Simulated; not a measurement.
## Varying the input for CaGa4

All trials start from this input:

```yaml
crystal:
  lattice:
    - [3.0537854578, -3.0458352409, 0.0]
    - [3.0537854578, 3.0458352409, 0.0]
    - [-3.015425701, 0.0, 5.2853518615]
  atoms:
    - { symbol: Ca, position: [0.0, 0.0, 0.0] }
    - { symbol: Ga, position: [0.39390765, 0.39390765, 0.76930742] }
    - { symbol: Ga, position: [0.60609235, 0.60609235, 0.23069258] }
    - { symbol: Ga, position: [0.75814138, 0.24185862, 0.5] }
    - { symbol: Ga, position: [0.24185862, 0.75814138, 0.5] }
basis:
  ecutwfc: 420
kpoints:
  mp_grid: { grid: [4, 4, 4] }
hamiltonian:
  xc: pbe
scf:
  occupations: { method: gaussian, width: 0.1 }
output:
  forces: true
  stress: true
  eigenvalues: true
```

Command:

```bash
dft run input.yaml --threads 1 --pin off --max-ram 1331MiB --backend cpu --events-out ev --progress --plain --runs-dir out
```

The run converges in 8 SCF iterations on 24 irreducible k-points: pressure 3.01 GPa, largest force 0.119 eV/Å, no gap.

Settings here are deliberately varied, not converged. Each trial's input is given as a difference from the reference's; energies are extrapolated to zero smearing where there is one, and pressure is positive in compression.

**Question.** Trial 1 (origin moved):

```diff
 crystal:
   atoms:
-    - { symbol: Ca, position: [0.0, 0.0, 0.0] }
-    - { symbol: Ga, position: [0.39390765, 0.39390765, 0.76930742] }
-    - { symbol: Ga, position: [0.60609235, 0.60609235, 0.23069258] }
-    - { symbol: Ga, position: [0.75814138, 0.24185862, 0.5] }
-    - { symbol: Ga, position: [0.24185862, 0.75814138, 0.5] }
+    - { symbol: Ca, position: [0.317, 0.865, 0.43] }
+    - { symbol: Ga, position: [0.71090765, 1.25890765, 1.19930742] }
+    - { symbol: Ga, position: [0.92309235, 1.47109235, 0.66069258] }
+    - { symbol: Ga, position: [1.07514138, 1.10685862, 0.93] }
+    - { symbol: Ga, position: [0.55885862, 1.62314138, 0.93] }
 basis:
-  ecutwfc: 420
+  ecutwfc: "14 Ha"
 hamiltonian:
-  xc: pbe
+  xc: revpbe
 scf:
-  occupations: { method: gaussian, width: 0.1 }
+  occupations: { method: tetrahedron_uncorrected }
```

How does this run end?

**Answer.** The run converges in 9 SCF iterations on 24 irreducible k-points: pressure 4.65 GPa, largest force 0.231 eV/Å, no gap. It warns that the printed bands weren't solved further after the SCF; that the cutoff lies under the recommended one, 420 eV for these potentials. Forces of revPBE on these PAW sets can be off by 10 %.

**Question.** Trial 2:

```diff
 kpoints:
-  mp_grid: { grid: [4, 4, 4] }
+  mp_grid: { grid: [4, 5, 1] }
+accuracy: low
```

What happens?

**Answer.** The run converges in 9 SCF iterations on 11 irreducible k-points: energy 142 meV per atom below the reference, pressure 2.17 GPa, largest force 0.435 eV/Å, no gap. It warns that the mesh lowers the symmetry.

Wall time of the runs with 5 atoms in the input: PBE single point (2 runs), 6.8 to 11 s each; revPBE single point, 13 s. They ran on one thread (processor not recorded). This isn't a like-for-like benchmark. The program was a development build.
